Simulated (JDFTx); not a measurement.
Here is a JDFTx 1.7.0 (patched build) calculation.

Contents of NbH2.in:

```
lattice \
    0.0000000000     4.3114101533     4.3114101533 \
    4.3114101533     0.0000000000     4.3114101533 \
    4.3114101533     4.3114101533     0.0000000000
coords-type Lattice
ion Nb     0.0000000000     0.0000000000     0.0000000000 1
ion H      0.7500000000     0.7500000000     0.7500000000 1
ion H      0.2500000000     0.2500000000     0.2500000000 1

ion-species pseudo/Nb.upf
ion-species pseudo/H.upf
elec-cutoff 41 328
elec-ex-corr gga-PBE
kpoint-folding 10 10 10
elec-smearing Fermi 0.0018374661
elec-n-bands 13
electronic-SCF nIterations 100 energyDiffThreshold 1e-09
electronic-minimize nIterations 30 energyDiffThreshold 1e-7
converge-empty-states yes
forces-output-coords Cartesian

dump-name run.$VAR
dump End Ecomponents EigStats BandEigs Kpoints Forces Stress
```

Potentials or basis: PseudoDojo-SR-PBE-0.5-standard.

Launch:

```bash
$ jdftx -c 1 -i NbH2.in -o NbH2.out
```

Question: Estimate the band gap on the k mesh.

Answer: None (metal or under the smearing width).

Question: What does it give for the Loewdin charges?

Answer: Nb +0.23; H -0.10 e.

Question: Predict the pressure.

Answer: -0.4 GPa.

Timing: the PBE single point behind this (3 atoms in its input) took 52 s on one thread of Arm Neoverse V1. The host was shared with other jobs.
